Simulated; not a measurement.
A 6-atom cell of WP2 started from a crystallographic database was relaxed with 4 functionals in a PAW code, cell and atoms free, the symmetry of the start kept (meshes: PBE 8×8×6, r2SCAN 8×8×6, PBEsol 8×8×6, LDA 8×8×6). Spin-unpolarised throughout; all numbers are computed.

The LDA result:
```yaml
crystal:
  lattice:
    - [1.56828, -5.53606, 0.00000]
    - [1.56828, 5.53606, 0.00000]
    - [0.00000, 0.00000, 4.93107]
  atoms:
    - { symbol: P, position: [0.56999, 0.43001, 0.11756] }
    - { symbol: P, position: [0.43001, 0.56999, 0.61756] }
    - { symbol: P, position: [0.70284, 0.29716, 0.79934] }
    - { symbol: P, position: [0.29716, 0.70284, 0.29934] }
    - { symbol: W, position: [0.90686, 0.09314, 0.00010] }
    - { symbol: W, position: [0.09314, 0.90686, 0.50010] }
```

Space group Cmc2_1 (No. 36), orthorhombic; conventional cell a = 3.137 Å, b = 11.072 Å, c = 4.931 Å, 14.27 Å³ an atom. Around P lie 1 P at 2.15 Å and 4 W at 2.46–2.47 Å; around P lie 1 P at 2.15 Å and 3 W at 2.47 Å; around W lie 7 P at 2.46–2.47 Å.

Q: Order the functionals by the relaxed volume, smallest first.
A. PBEsol
B. LDA
C. PBE
D. r2SCAN

A: B (14.27 Å³/atom), A (14.48 Å³/atom), D (14.79 Å³/atom), C (14.91 Å³/atom).

Q: What lattice does PBE give?

A: a = 3.189 Å, b = 11.211 Å, c = 5.003 Å; the volume differs by +4.4 % from LDA's. P has 1 P at 2.17 Å and 4 W at 2.49–2.51 Å; P has 1 P at 2.17 Å and 3 W at 2.51 Å; W has 7 P at 2.49–2.51 Å.

Q: What lattice does r2SCAN give?

A: a = 3.185 Å, b = 11.168 Å, c = 4.989 Å; the volume differs by +3.6 % from LDA's. P has 1 P at 2.16 Å and 4 W at 2.49–2.50 Å; P has 1 P at 2.16 Å and 3 W at 2.50–2.51 Å; W has 7 P at 2.49–2.51 Å.

Q: Held at the r2SCAN cell, what mean stress do LDA and PBE find, and does its sign point to their own minimum?

A: Yes. LDA -6.76 GPa, and its relaxed volume is -3.5 % from r2SCAN's; PBE +2.04 GPa, and its relaxed volume is +0.8 % from r2SCAN's. Compression counts positive, so a positive stress asks for a larger cell.

The cell is metallic with PBE, r2SCAN, PBEsol, LDA, and these meshes limit the relaxed cells of a metal.

Wall times with 6 atoms in the input: LDA single point, 12 s; PBE band structure, 16 s; PBEsol relaxation, 43 s; LDA relaxation, 43 s; PBE relaxation, 47 s; r2SCAN relaxation, 93 s. They ran on 4 threads of Arm Neoverse N1. Launch command: `dft run input.yaml --threads 4 --pin off --max-ram 7372MiB --backend cpu --events-out ev --progress --plain --runs-dir out`. This isn't a like-for-like benchmark. The hosts were shared with other jobs. The program was a development build.
